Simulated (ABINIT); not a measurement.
A run of ABINIT 10.8.3 (patched build) is set up as follows.

run.abi

```
pp_dirpath "./"
pseudos "Hg.GGA_PBE-JTH.xml, Te.GGA_PBE-JTH.xml"

acell 3*1.0
rprim
     8.7975018683     0.0000000000     0.0000000000
    -4.3987509342     7.6188601078     0.0000000000
     0.0000000000     0.0000000000    19.6969718749
ntypat 2
znucl 80 52
natom 6
typat 1 1 1 2 2 2
xred
     0.6838584700     0.0000000000     0.3333333333
     0.0000000000     0.6838584700     0.6666666667
     0.3161415300     0.3161415300     0.0000000000
     0.5144290500     0.0000000000     0.8333333333
     0.0000000000     0.5144290500     0.1666666667
     0.4855709500     0.4855709500     0.5000000000
chkprim 0
chksymtnons 0
tolsym 1.0e-6

ecut 19.0
pawecutdg 38.0
pawxcdev 0

kptopt 1
ngkpt 7 7 3
nshiftk 1
shiftk 0.0 0.0 0.0

ixc -116133

nband 33
occopt 3
tsmear 0.00183747

nstep 100
tolvrs 1.0e-9

iomode 3
prtwf 0
prtden 0
prteig 0
prtebands 0
enunit 1
prtvol 2

ionmov 22
ntime 60
tolmxf 5.0e-5
optcell 2
dilatmx 1.08
ecutsm 0.5
```

Potentials or basis: JTH PAW PBE v2.0.

Run with:

```sh
$ mpirun --bind-to none -np 4 abinit run.abi > log 2>&1
```

(1) Estimate the relaxed volume.

(2) Predict the relaxed cell.

(3) What does it give for the space group after relaxing (to 0.05 Å)?

## Answers

(1) 29.88 Å³/atom.

(2) a = 4.511 Å, b = 4.511 Å, c = 10.175 Å, α = 90.00°, β = 90.00°, γ = 120.00°.

(3) P3_121 (No. 152).

Caveat: the PAW data sets were made with another functional, which shifts forces and pressure a little.

The PBEsol cell relaxation behind this (6 atoms in its input) took 12 min on 4 MPI ranks of Arm Neoverse V2. The host was shared with other jobs.
